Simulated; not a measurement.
# TaS2 (R3m): single point with PBE0

Aim: the single point of TaS2 with PBE0.

Program: an electronic-structure code. These are calculated values, not measurements. Logs are shortened: lines on timing, memory, paths and dates and some standing lists are left out, and cuts for length are marked.

## 1. The structure

The structure is trigonal, space group R3m (No. 160). Conventional cell: a = 3.338 Å, b = 3.338 Å, c = 18.985 Å, α = 90.00°, β = 90.00°, γ = 120.00°. Ta (site symmetry 3m) is surrounded by 6 S at 2.47 Å. S (site symmetry 3m) has 3 Ta at 2.47 Å as nearest neighbours. S (site symmetry 3m) is surrounded by 3 Ta at 2.47 Å.

Measurements of this composition are mostly on another form, of space group No. 194.

## 2. Single point, PBE0

The input, input.yaml:

```yaml
crystal:
  lattice:
    - [1.6688130158, 0.9634896439, 6.328413583]
    - [-1.6688130158, 0.9634896439, 6.328413583]
    - [0.0, -1.9269792878, 6.328413583]
  atoms:
    - { symbol: Ta, position: [0.16674899, 0.16674899, 0.16674899] }
    - { symbol: S, position: [0.41844593, 0.41844593, 0.41844593] }
    - { symbol: S, position: [0.58180508, 0.58180508, 0.58180508] }
hamiltonian:
  xc: pbe0
  pseudopotentials: { kind: paw }
kpoints:
  mp_grid: { grid: [5, 5, 5] }
scf:
  occupations: { method: fermi_dirac, width: 0.05 }
output:
  forces: true
  stress: true
  eigenvalues: true
```

Potentials or basis: built-in PAW.

Run with:

```console
$ dft run input.yaml --threads 2 --pin off --max-ram 5632MiB --backend cpu --events-out ev --progress --plain --runs-dir out
```

Standard output:

```text
Warning: output.stress: scf.convergence.dr2_threshold = 1e-7 eV (the SCF's general default) is looser than the 3e-10 eV advised for a printed stress (1e-10 eV for each atom of the cell: 3). What an SCF threshold leaves in a stress goes as its square root, and in the free energy as the threshold itself, and one threshold admits the most on a small cell: of the crystals measured, under no hybrid functional and no lock of the moments, on runs that ended without the residual-converged pass, on stresses that held no estimate of that error, the worst erred by over 100 MPa in a component at 1e-7 eV an atom and by under 5 at 1e-10. Set scf.convergence.dr2_threshold to 3e-10 eV or tighter. The threshold is an SCF's pass mark: one that does not reach it within its budget of iterations ends unconverged, or closes short of it on a stop that the run arms, and scf.convergence.dr2_threshold's page says what that costs each kind of run
Warning: output.stress: scf.exx.energy_threshold = 1e-6 eV is looser than the 3e-8 eV advised for a stress under a hybrid functional (1e-8 eV for each atom of the cell: 3). Every SCF of the exchange loop can meet its threshold on dr2 while the loop round them stops early: no threshold on dr2 bounds what that leaves in the stress. Set scf.exx.energy_threshold to 3e-8 eV or tighter. The threshold is the loop's pass mark: a loop that does not reach it within its budget of cycles ends unconverged, and scf.exx.energy_threshold's page has the law
Warning: RAYON_NUM_THREADS=2 ignored (pool sized by the plan → 2); use --threads N
basis.fft_grid_basis auto: the FFT boxes are laid along the combinations [[1, 0, -1], [0, 1, -1], [0, 0, 1]] of the cell's own vectors, 3.338, 3.338 and 6.615 Å long. The dense box has 24×24×45 points. Along the cell's own vectors, as sized, it would have 45×45×45, 3.52 times as many. Of the 6 symmetry operations that the crystal satisfies within crystal.symmetry.tolerance (time reversal apart; of a slab, those that keep its plane) the dense box along the cell's own vectors carries 6, and the one as laid loses 4 of those. basis.fft_grid_basis: typed keeps the cell's own vectors: state it where this run's energies or levels are differenced outside the engine with another run's, or held beside a run that keeps those vectors.
Engine: dft, aarch64-unknown-linux-gnu
Pseudopotentials: kind: paw
Pseudopotential: Ta, paw, valence charge 13, recommended cutoff 420 eV (normal), Ta.paw
Pseudopotential: S, paw, valence charge 6, recommended cutoff 420 eV (normal), S.paw
Functional definition: PBE0
  parameter a = 0.25
  parameter kappa = 0.804
  parameter beta = 0.06672455060314922
  exchange = (1 - a)*pbe_x(kappa = kappa, mu = beta*pi^2/3) + a*exact_x
  correlation = pbe_c(beta = beta)
Crystal: 3 atoms, lattice volume = 61.052 Å³
Basis set: ecut = 420 eV, 1215 PW (Γ), FFT grids on a1−a3, a2−a3, a3, exchange–correlation on 48×48×90 points (8 copies of the dense FFT grid, shifted against one another)
Bands: 17, of which v1, the nominal top of the filled ones, is band 13 counted from 1 (12 counted from 0)
Symmetry: 6 space group operations
Space group: R3m (ITA 160), of the structure as read, at distance tolerance 3.9e-5 Å
k-points: 19 of 125 (time reversal used)
Non-local potential: Ta, projectors of the file, l = 0: 3, l = 1: 2, l = 2: 2, l = 3: 1
Non-local potential: S, projectors of the file, l = 0: 2, l = 1: 2, l = 2: 2
PAW form: soft (Blöchl's): semilocal exchange-correlation on the pseudo side does not see the compensation charge
PAW frozen core: Ta, regenerated for the run's functional, and the local potential with it (the file was generated under x = pbe(κ = 0.804, μ = 0.2195149727645171), c = pbe(β = 0.06672455060314922))
PAW frozen core: S, regenerated for the run's functional, and the local potential with it (the file was generated under x = pbe(κ = 0.804, μ = 0.2195149727645171), c = pbe(β = 0.06672455060314922))
PAW one-centre angular grid: Ta, 590 points (default); XC on 64 Gauss nodes
PAW one-centre angular grid: S, 110 points (default); XC on 64 Gauss nodes
Initial density: superposition of atomic densities (neutral atoms: chi_scale 0, normalization atom), corrected by the library's trained network
Initial wavefunctions: pseudopotential atomic-orbital guess
Functional: x = pbe(κ = 0.804, μ = 0.2195149727645171), c = pbe(β = 0.06672455060314922), warm-up for x = 0.75 pbe(κ = 0.804, μ = 0.2195149727645171) + 0.25 exact, c = pbe(β = 0.06672455060314922)
SCF iter   1: F=—  HF=-11739.579023 eV  |F-HF|=—  |Δ(HF+E_count)|=         —  Δρ=5.15e-3  dr2=1.90e-2  ethr=1.77e-3  ⟨swp⟩=5.5  Hψ=1355  notcnv=0
preconditioner: auto → none  [insulator: Δε(μ)=0.345 eV  Ē_g=8.804 eV  σ=0.050 eV  W_gap=0.88  n_scr=16 (ndim 8)  ℏωp=19.6 eV  f_vac=0.029  D(μ)=0.81/eV (n_scr^D=2)]
[... 36 lines left out ...]
SCF 3 converged in 5 iterations: F = -11739.244728 eV  dr2 = 4.69e-10
  Residual-converged pass: ⟨swp⟩=3.7  Hψ=796  notcnv=0  max |occ|·‖R‖ = 2.6e-7 eV (tolerance 2.7e-7 eV)  dr2=4.78e-10  dr2_onsite=1.26e-11  max |Δocc| = 8.1e-14
hybrid outer 2: dexx = +4.514e-7 eV, tail = 7.77e-9 eV, Δε = 1.49e-3 eV (about 3.74e-5 eV left of the loop's levels), ΔF = 1.42e-3 eV/Å (tail 3.91e-4)
hybrid SCF converged: 2 outer / 11 inner (+10 warm-up), last move |dexx| = 4.51e-7 eV, tail = 7.77e-9 eV
Stability not checked: this state was not tested for a lower state beside it, because the functional holds exact exchange (a hybrid, or Hartree-Fock), whose exchange loop this test does not read (fock_operator; see scf.lower_state_search)
Free energy (F): -11739.244728 eV
Frozen-core exchange: fock
Harris-Foulkes:  -11739.244728 eV  (|F-HF|=3.38e-10)
Internal energy: -11739.238658 eV  (E = F + TS)
E sigma→0 (E₀):  -11739.241693 eV
Entropy (-TS):   -0.006070 eV (-2.023 meV/atom)
Fermi energy:    9.149457 eV
--- Per-component energies (eV) ---
  E_band       = -260.649854
  E_kinetic    = 577.133104
  E_local      = -1575.580089  (includes V_loc(G=0)·N_el)
  E_nonlocal   = 72.739833
  E_hartree    = 607.925485
  E_xc         = -318.114255
  E_vxc        = -293.034187  (∫ρ·V_xc dr)
  E_exx        = -68.757603  (= α·E_x^exact, valence–valence)
  E_paw        = -9621.786139  (= ΣΔE_a)
  E_vpaw       = -120.244895  (= ΣTr[D̂ρ^β])
  E_aug_tail   = 0.000160  (compensation charges beyond the density's cutoff)
  E_ewald      = -1409.256625
  E_core_change = -3.542529  (= ΣΔE_core)
  E_smearing   = -0.006070  (= −TS)
  E_closure    = -0.000000  (closes the sum)
  Σ components = -11739.244728   (vs F -11739.244728, Δ=0.00e0)
--- Forces (eV/Å), atoms counted from 1 ---
  atom   1  Ta     0.00000000     0.00000000    -0.00583964
  atom   2  S      0.00000000     0.00000000     0.24189228
  atom   3  S      0.00000000     0.00000000    -0.23607115
  max |Σ_I F_I| component: 1.85e-5 eV/Å
--- Stress (GPa, compression-positive) ---
       -1.711459       0.000000       0.000000
        0.000000      -1.711459      -0.000000
        0.000000      -0.000000      -0.983444
  P = ⅓ Tr σ = -1.4688 GPa (-14.688 kbar)
--- Band table (eV; the first three rows and the last of 19) ---
  k-point 0: bands = ["-63.5582", "-28.6950", "-28.5252", "-28.5252", "-7.6896", "-5.6948", "1.3174", "5.2534", "5.2534", "6.5129", "6.5129", "7.4294", "10.1707", "12.7954", "12.7954", "13.1135", "13.1135"]
  k-point 1: bands = ["-63.5523", "-28.6727", "-28.6542", "-28.5558", "-7.1053", "-5.5685", "2.0134", "3.8338", "5.0633", "5.7074", "5.7522", "7.2478", "9.4896", "12.4242", "12.8522", "13.2282", "13.8278"]
  k-point 2: bands = ["-63.5427", "-28.8577", "-28.6357", "-28.6020", "-5.9783", "-5.3307", "1.7828", "3.2606", "3.6104", "4.7936", "6.5064", "6.5802", "7.9380", "13.1613", "13.3239", "14.1965", "14.8063"]
  k-point 18: bands = ["-63.5523", "-28.6727", "-28.6544", "-28.5558", "-6.9533", "-5.8167", "2.8594", "3.8106", "4.5042", "5.6973", "5.7699", "6.4132", "9.5731", "12.7348", "12.9181", "13.3081", "13.9392"]
```

It took 36 s on 2 threads of Arm Neoverse V1, shared host; peak memory 1.3 GiB.

Results:

| Property | Result |
| --- | --- |
| Free energy | -11739.2447 eV |
| Pressure | -1.5 GPa |
| Largest force | 0.242 eV/Å |
| Band gap on the k mesh | none (metal or under the smearing width) |

Forces on the atoms (eV/Å):
```
Ta   0.000  0.000 -0.006
S    0.000  0.000  0.242
S    0.000  0.000 -0.236
```

Levels at points of the mesh, in eV from the Fermi level:
```
           k point  band 9  band 10  band 11  band 12  band 13  band 14  band 15  band 16
(0.00, 0.00, 0.00)   -3.90    -2.64    -2.64    -1.72     1.02     3.65     3.65     3.96
```

Caveat: the k mesh is coarse (spacing up to 0.44 Å⁻¹), so the values aren't converged, least of all with exact exchange; the PAW data sets come from PBE, with cores solved anew for the run's functional, which leaves a small shift of forces and pressure; the thresholds are loose for stress. The run has no spin-orbit coupling, so splittings on Ta are missing.
